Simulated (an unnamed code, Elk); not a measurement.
**TiAl: levels with and without spin–orbit coupling**

```xyz
2
Lattice="2.8373 0.0000 0.0000 0.0000 2.8373 0.0000 0.0000 0.0000 4.0591" Properties=species:S:1:pos:R:3 pbc="T T T"
Ti    0.0000    0.0000    0.0000
Al    1.4186    1.4186    2.0295
```

Atoms are numbered in the order listed.

The cell is COD entry 1532769, as deposited and not checked against the literature; nothing was relaxed.

Spin polarisation is left out, and whether a magnetic state lies lower isn't shown here.

All numbers are computed: DFT, PBE, all-electron APW+lo, Dirac cores, scalar-relativistic bands (Elk 11.2.3 with local patches); DFT, PBE, all-electron APW+lo, Dirac cores, scalar-relativistic bands with second-variational spin-orbit coupling (Elk 11.2.3 with local patches).

Settings: a Γ-centred 12×12×8 k mesh, Fermi–Dirac smearing of 0.0544 eV, R·Kmax = 8 on the mean sphere radius, lmax = 10, no spin polarisation; local orbitals for empty d or f shells were added to the species files; the unnamed code's LAPW agrees with Elk's plain run of this crystal in finding no gap (where the two part, Elk's levels and gaps are left out).

Levels between -4 and 3 eV, each run counted from its own valence-band top where it has a gap, else its Fermi level. Scalar levels are listed once for both spins; with the coupling every spinor state is counted. Levels near the edges of the range can cross them.

(1) At Γ (0.000, 0.000, 0.000) the scalar-relativistic levels are -1.83, -0.83, -0.29, 2.13 (×2). What are they with spin–orbit coupling?

(2) At Z (0.000, 0.000, 0.500) the scalar-relativistic levels are -0.66, 0.68, 1.76 (×2). What are they with spin–orbit coupling?

Answers

(1) -1.83 (×2), -0.83 (×2), -0.29 (×2), 2.12 (×2), 2.14 (×2).

(2) -0.66 (×2), 0.68 (×2), 1.75 (×2), 1.77 (×2).

Wall-clock times with 2 atoms in the input: unnamed code, 16 s on one thread (processor not recorded). The unnamed code was a development build.
